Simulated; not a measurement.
Input and command of a calculation (plane waves; scalar-relativistic PAW potentials unless the input names others):

```yaml
crystal:
  lattice:
    - [0.0, 0.0, 1.50657311]
    - [0.0, 1.50657311, 0.0]
    - [-2.26241422, -0.75328655, -0.75328655]
  atoms:
    - { symbol: Cr, position: [0.3333333333, 0.3333333333, 0.6666666667], spin: 3.0 }
    - { symbol: Cr, position: [0.0, 0.0, 0.0], spin: 3.0 }
    - { symbol: Cr, position: [0.6666666667, 0.6666666667, 0.3333333333], spin: 3.0 }
basis:
  ecutwfc: 420
kpoints:
  mp_grid: { grid: [14, 14, 14] }
hamiltonian:
  xc: pbe
scf:
  occupations: { method: gaussian, width: 0.1 }
  max_iter: 100
output:
  forces: true
  eigenvalues: true
  stress: true
magnetization:
  spin_polarized: true
```

```bash
dft run input.yaml --threads 1 --pin off --max-ram 2560MiB --backend cpu --events-out ev --progress --plain --runs-dir out
```

Abridged log:
```
Basis set: ecut = 420 eV, 111 PW (Γ), exchange–correlation on 24×24×36 points (8 copies of the dense FFT grid, shifted against one another)
Bands: 31, of which v1, the nominal top of the filled ones, is band 21 counted from 1 (20 counted from 0)
Symmetry: 48 space group operations
k-points: 244 of 2744
SCF iter   1: F=—  HF=-9087.257315 eV  |F-HF|=—  |Δ(HF+E_count)|=         —  Δρ=1.40e0 (↑1.01e0 ↓1.40e0) dr2=3.60e1  dr2_m=3.78e1  M=0.260 μB ∫|m|=0.260 μB  β_m=0.30  ethr=3.10e-3  ⟨swp⟩=1.0  Hψ=49170  notcnv=0
Mixer restart at iter 1: flushing history
SCF iter   2: F=—  HF=-9324.648823 eV  |F-HF|=—  |Δ(HF+E_count)|=    2.37e2  Δρ=9.75e-1 (↑7.07e-1 ↓9.75e-1) dr2=1.74e1  dr2_m=1.85e1  M=0.261 μB ∫|m|=0.261 μB  β_m=0.58  ethr=3.10e-3  ⟨swp⟩=4.6  Hψ=48384  notcnv=0  defer=1901
SCF iter   3: F=—  HF=-9751.310972 eV  |F-HF|=—  |Δ(HF+E_count)|=    4.27e2  Δρ=1.78e-1 (↑1.31e-1 ↓1.78e-1) dr2=6.47e-1  dr2_m=4.68e-1  M=0.071 μB ∫|m|=0.071 μB  β_m=0.78  ethr=3.10e-3  ⟨swp⟩=5.0  Hψ=53506  notcnv=0  defer=1890
SCF iter   4: F=—  HF=-9790.391864 eV  |F-HF|=—  |Δ(HF+E_count)|=    3.91e1  Δρ=1.35e-2 (↑1.24e-2 ↓1.35e-2) dr2=2.77e-3  dr2_m=2.69e-3  M=-0.002 μB ∫|m|=0.002 μB  β_m=0.78  ethr=1.54e-3  ⟨swp⟩=2.5  Hψ=26860  notcnv=0  defer=1889
SCF iter   5: F=—  HF=-9790.383761 eV  |F-HF|=—  |Δ(HF+E_count)|=   8.10e-3  Δρ=3.08e-3 (↑3.08e-3 ↓2.97e-3) dr2=1.65e-4  dr2_m=1.13e-5  M=0.001 μB ∫|m|=0.001 μB  β_m=0.89  ethr=6.59e-6  ⟨swp⟩=3.9  Hψ=31333  notcnv=0  defer=1889
SCF iter   6: F=—  HF=-9790.403939 eV  |F-HF|=—  |Δ(HF+E_count)|=   2.02e-2  Δρ=2.58e-4 (↑2.23e-4 ↓2.58e-4) dr2=1.61e-6  dr2_m=2.02e-7  M=0.000 μB ∫|m|=0.000 μB  β_m=0.90  ethr=3.93e-7  ⟨swp⟩=3.0  Hψ=28060  notcnv=0  defer=1889
SCF iter   7: F=—  HF=-9790.404055 eV  |F-HF|=—  |Δ(HF+E_count)|=   1.16e-4  Δρ=3.79e-5 (↑3.57e-5 ↓3.79e-5) dr2=3.55e-8  dr2_m=1.15e-9  M= 0.000 μB ∫|m|=0.000 μB  β_m=0.95  ethr=3.84e-9  ⟨swp⟩=3.9  Hψ=34074  notcnv=0  defer=1889
SCF iter   8: F=—  HF=-9790.404057 eV  |F-HF|=—  |Δ(HF+E_count)|=   2.37e-6  Δρ=1.31e-6 (↑1.01e-6 ↓1.31e-6) dr2=3.72e-11  dr2_m=6.95e-12  M=0.000 μB ∫|m|=0.000 μB  β_m=0.98  ethr=8.46e-11  ⟨swp⟩=3.6  Hψ=28979  notcnv=0  defer=1889
SCF iter   9: F=-9790.404057 eV  HF=-9790.404057 eV  |F-HF|=5.46e-12  |Δ(HF+E_count)|=   2.05e-8  Δρ=4.00e-7 (↑3.90e-7 ↓4.00e-7) dr2=4.00e-12  dr2_m=1.07e-14  M= 0.000 μB ∫|m|=0.000 μB  ethr=1.00e-12  ⟨swp⟩=10.8  Hψ=92135  notcnv=0
SCF 1 converged in 9 iterations: F = -9790.404057 eV  dr2 = 4.00e-12
WARN: the starting moments were not kept: the SCF closed with an absolute magnetisation of 2.1e-8 μB, where they sum to 9 μB in size (3 sites). That is at most 0.1 of that sum. Measured as dr2_m measures the in/out step, that magnetisation stands 3.4e-16 eV from none, at or under the dr2_threshold of 1.0e-7 eV: it is no larger than a step whose dr2_m would equal this threshold. The system may hold no moment; this SCF shows only that its start led to no more than that. To try another start: raise the starting moments (crystal.atoms[].spin, magnetization.per_species, magnetization.initial_magnet ...
SCF converged after 9 iterations
Magnetization:  0.0000 μB (21.0000 up, 21.0000 down)
Absolute magnetization: 0.0000 μB (∫|ρ↑−ρ↓|, with the PAW one-centre terms)
Spin contamination: 0.0000 ħ² per cell (⟨S²⟩ above its minimum at these occupations)
Per-site moments (μB) at R_I (Å): [(-4.38591217e-9, 0.53840423), (-4.38591221e-9, 0.53840423), (-4.38591222e-9, 0.53840423)]
Free energy (F): -9790.404057 eV
Harris-Foulkes:  -9790.404057 eV  (|F-HF|=5.46e-12)
Internal energy: -9790.400659 eV  (E = F + TS)
E sigma→0 (E₀):  -9790.402358 eV
Entropy (-TS):   -0.003398 eV (-1.133 meV/atom)
Fermi energy:    122.644677 eV
--- Forces (eV/Å), atoms counted from 1 ---
  atom   1  Cr     0.00000000     0.00000000     0.00000000
  atom   2  Cr     0.00000000     0.00000000     0.00000000
  atom   3  Cr     0.00000000     0.00000000     0.00000000
--- Stress (GPa, compression-positive) ---
    19884.856831       0.000000       0.000000
        0.000000   19923.465344       0.000000
        0.000000       0.000000   19923.465344
  P = ⅓ Tr σ = 19910.5958 GPa (199105.958 kbar)
```

Problem. The run was meant for a cell not far from equilibrium. Find the fault.

Solution. The fault is a lattice far too small (lattice vectors times 0.529). Setting it back cures it. The run converged all the same, with an energy at zero smearing 114.3 eV/atom above the reference's, pressure 19910.60 GPa, largest force 0.000 eV/Å, no gap on the mesh, so convergence alone doesn't show that an input is right. A reference run of the cell with lattice vectors 0.0000 0.0000 2.8470; 0.0000 2.8470 0.0000; -4.2753 -1.4235 -1.4235 Å and the atoms in their places converged, and the end of its own relaxation has pressure 0.01 GPa, largest force 0.000 eV/Å, no gap on the mesh.

It took 9 s on 1 thread of Intel(R) Xeon(R) 6975P-C (Granite Rapids), on a shared host, peak memory 0.44 GiB.